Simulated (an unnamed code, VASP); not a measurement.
**Mg3Sb in VASP and in the unnamed code**

INCAR

```
SYSTEM = Mg3Sb
PREC = Accurate
ENCUT = 600
EDIFF = 1E-7
ISMEAR = -1
SIGMA = 0.05
LREAL = .FALSE.
LASPH = .TRUE.
NELM = 80
ALGO = Fast
ISIF = 3
LWAVE = .FALSE.
LCHARG = .FALSE.
GGA = PS
IBRION = 2
NSW = 40
EDIFFG = -0.01
```

Contents of KPOINTS:

```
regular mesh
0
G
  5 5 5
  0 0 0
```

POSCAR

```
Mg3Sb
1.0
    0.0000000000      3.6508170000      3.6508170000
    3.6508170000      0.0000000000      3.6508170000
    3.6508170000      3.6508170000      0.0000000000
Sb Mg
1 3
Direct
    0.5000000000      0.5000000000      0.5000000000
    0.7500000000      0.7500000000      0.7500000000
    0.2500000000      0.2500000000      0.2500000000
    0.0000000000      0.0000000000      0.0000000000
```

input.yaml

```yaml
crystal:
  lattice:
    - [0.0, 3.650817, 3.650817]
    - [3.650817, 0.0, 3.650817]
    - [3.650817, 3.650817, 0.0]
  atoms:
    - { symbol: Sb, position: [0.5, 0.5, 0.5] }
    - { symbol: Mg, position: [0.75, 0.75, 0.75] }
    - { symbol: Mg, position: [0.25, 0.25, 0.25] }
    - { symbol: Mg, position: [0.0, 0.0, 0.0] }
hamiltonian:
  xc: pbesol
  pseudopotentials: { kind: paw }
kpoints:
  mp_grid: { grid: [5, 5, 5] }
scf:
  occupations: { method: fermi_dirac, width: 0.05 }
output:
  forces: true
  stress: true
  eigenvalues: true
relax:
  f_tol: 0.01
  max_steps: 40
  cell: { stress_tol: 0.05 }
```

The cell comes from a database or a generator and needn't be the stable form of this composition.

Alike in both runs: task relaxation of cell and atoms; functional PBEsol; k mesh 5 × 5 × 5; occupations fermi-dirac, width 0.05 eV; no spin polarisation.

|  | VASP | unnamed code |
| --- | --- | --- |
| version | VASP 6.6.1 | unnamed code |
| potentials or method | VASP PAW PBE potentials, release 64 (Sb, Mg) | unnamed-code PAW |
| plane-wave cutoff (eV) | 600 | 420 |
| valence electrons in the cell | 11 | 45 |

VASP gave:

```
gap on the k mesh at the Fermi level, each at its own relaxed structure (eV) : none
relaxed volume (Å³/atom)                                                     : 23.25
relaxed cell length with the largest relative difference (Å)                 : 5.086
energy change over the relaxation (meV/atom)                                 : -5
```

Question: Which values does the unnamed code return?

Answer: gap on the k mesh at the Fermi level, each at its own relaxed structure (eV): none; relaxed volume (Å³/atom): 23.23; relaxed cell length with the largest relative difference (Å): 5.084; energy change over the relaxation (meV/atom): -5.

A gap of «none» marks a metal or a gap that the smearing closes. The two sets of potentials don't hold the same shells in valence.

Caveats: the PAW data sets were made with another functional, which shifts forces and pressure a little (VASP); the plane-wave basis is chosen anew once the cell has moved, so the energies of steps on either side of that aren't comparable (unnamed code); the PAW data sets come from PBE, with cores solved anew for the run's functional, which leaves a small shift of forces and pressure (unnamed code). Spin-orbit coupling is left out, which matters for the levels of Sb.

Cost of the runs:

- unnamed code: 3 s of wall time on 2 threads of an Arm Neoverse V2, started by `dft run input.yaml --threads 2 --pin off --max-ram 5632MiB --backend cpu --events-out ev --progress --plain --runs-dir out`.

Each time is that of a single run on a host shared with other jobs, which can slow it. The unnamed code's time covers its whole relaxation, of 4 steps. The unnamed code was a development build.
